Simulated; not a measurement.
Crystal: Ni3Pt.

```xyz
4
Lattice="3.6246 0.0000 0.0000 0.0000 3.6246 0.0000 0.0000 0.0000 3.6246" Properties=species:S:1:pos:R:3 pbc="T T T"
Pt    0.0000    0.0000    0.0000
Ni    1.8123    1.8123    0.0000
Ni    0.0000    1.8123    1.8123
Ni    1.8123    0.0000    1.8123
```

The cell comes from a database or a generator and needn't be the stable form of this composition.

| Quantity | Value |
| --- | --- |
| Program | unnamed code |
| Task | relaxation of cell and atoms |
| Functional | PBEsol |
| Potentials or basis | built-in PAW earlier set |
| Cutoff | 920 eV (not typed: the program's choice for these potentials) |
| k mesh | 7 × 7 × 7 |
| Occupations | fermi-dirac, width 0.05 eV |
| Spin | collinear spin, ferromagnetic start |
| Starting moments | [0.0, 1.0, 1.0, 1.0] μB |

At the start: volume 11.90 Å³/atom.

**Question.** Where does the relaxation end?

**Answer.** It ends after 4 steps and the volume is 11.64 Å³/atom (-2.2 %); space group Pm-3m (No. 221, to 0.05 Å); moment 2.04 μB per cell.

Step by step:
| step | energy change (eV) | largest force (eV/Å) | volume (Å³) |
| --- | --- | --- | --- |
| 1 | 0.0000 | 0.0000 | 47.62 |
| 2 | -0.0162 | 0.0000 | 46.75 |
| 3 | -0.0167 | 0.0000 | 46.57 |
| 4 | -0.0166 | 0.0000 | 46.57 |

Final structure:
```cif
data_structure
_symmetry_space_group_name_H-M 'P 1'
_symmetry_Int_Tables_number 1
_cell_length_a 3.5979
_cell_length_b 3.5979
_cell_length_c 3.5979
_cell_angle_alpha 90.000
_cell_angle_beta 90.000
_cell_angle_gamma 90.000
_cell_volume 46.57
loop_
_atom_site_label
_atom_site_type_symbol
_atom_site_fract_x
_atom_site_fract_y
_atom_site_fract_z
_atom_site_occupancy
Pt1 Pt 0.00000 0.00000 0.00000 1
Ni1 Ni 0.50000 0.50000 0.00000 1
Ni2 Ni 0.00000 0.50000 0.50000 1
Ni3 Ni 0.50000 0.00000 0.50000 1
```

Caveat: the plane-wave basis is chosen anew once the cell has moved, so the energies of steps on either side of that aren't comparable; the PAW data sets come from PBE, with cores solved anew for the run's functional, which leaves a small shift of forces and pressure.

Timing: the PBEsol cell relaxation behind this (4 atoms in its input) took 94 s (wall time) on 2 threads of Intel Xeon at 2.5 GHz (Skylake/Cascade Lake), with a peak memory of 0.61 GiB. The command was `dft run input.yaml --threads 2 --pin off --max-ram 5632MiB --backend cpu --events-out ev --progress --plain --runs-dir out`. The host was shared, so the time is rough. The program was a development build.
